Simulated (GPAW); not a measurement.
Crystal: TbO2.

```xyz
3
Lattice="0.0000 2.6100 2.6100 2.6100 0.0000 2.6100 2.6100 2.6100 0.0000" Properties=species:S:1:pos:R:3 pbc="T T T"
Tb    0.0000    0.0000    0.0000
O     3.9150    3.9150    3.9150
O     1.3050    1.3050    1.3050
```

Base run:

* Program: GPAW 26.7.0
* Functional: r2SCAN
* Potentials or basis: GPAW PAW data sets (gpaw-data 1.2.1)
* Cutoff: 650 eV
* Basis: pw
* k mesh: 7 × 7 × 7
* Occupations: fermi-dirac, width 0.05 eV
* Spin: collinear spin, ferromagnetic start
* Starting moments: [7.0, 0.0, 0.0] μB

Its results: band gap on the k mesh 0.74 eV, indirect (least direct gap 0.78 eV); pressure 5.3 GPa; net moment 7.00 μB per cell; site moments Tb +6.35; O +0.20 μB.

**Question.** The run is repeated on the same cell with these changes: cutoff from 650 eV to 800 eV; moments at the start from [7.0, 0.0, 0.0] to [6.0, 0.0, 0.0]. What comes out?

**Answer.** Band gap on the k mesh 0.74 eV, indirect (least direct gap 0.78 eV); pressure 7.8 GPa; net moment 7.00 μB per cell; site moments Tb +6.35; O +0.20 μB.

Caveats: one-centre terms of the f shell are cut off; the magnetic or orbital state may not be the lowest; the PAW data sets were made with another functional, which shifts forces and pressure a little; spin-orbit coupling is left out, which moves the levels of the heavy elements; without U or exact exchange the f levels are misplaced, which can shift volumes; the cutoff is short for stress and forces, so pressures can be off by a GPa or more (some runs); an odd mesh through Γ misses points on the zone boundary, where band edges often lie (some runs).

Not every run made on this cell is shown here.

Wall time of the runs with 3 atoms in the input: r2SCAN band structure, 2.6 min on one thread of AMD EPYC 9R45 (Zen 5); r2SCAN single point, 3.8 min on one thread of Arm Neoverse V1. The times give a sense of scale, and aren't a controlled comparison. The hosts were shared with other jobs, which can slow a run.
